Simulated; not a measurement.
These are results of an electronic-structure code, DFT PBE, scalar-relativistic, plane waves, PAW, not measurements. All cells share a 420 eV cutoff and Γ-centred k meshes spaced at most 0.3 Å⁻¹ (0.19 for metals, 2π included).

All energies are static (0 K, no zero-point motion). Larger cells and other orderings weren't all tried, so the list isn't exhaustive. For metals, differences of a few meV/atom aren't resolved. Spin–orbit coupling is left out. No run is spin-polarised.

6 distinct structures were compared, and only named types are asked about.

(1) Which is lower for SnTe, the rock salt or the NaTl (B32) structure, and by how much?

(2) Which is lower for SnTe, the rock salt or the cooperite (Te on Pt sites) structure, and by how much?

(3) Which is lower for SnTe, the caesium chloride or the zinc blende structure, and by how much?

## Answers

(1) The rock salt structure, by 429 meV/atom. It takes 32.9 Å³/atom against 28.7.

(2) The rock salt structure, by 262 meV/atom. It takes 32.9 Å³/atom against 43.4.

(3) The caesium chloride structure, by 9 meV/atom. It takes 29.4 Å³/atom against 47.1.

Run times: 12 of the runs behind this (PBE cell relaxation; inputs of 2 to 8 atoms) needed 8.3 s to 9.7 min of wall time each (median 45 s), on 1 to 4 threads of Arm Neoverse V1 or Arm Neoverse V2 (where recorded). Some hosts were shared, and the program was a development build.
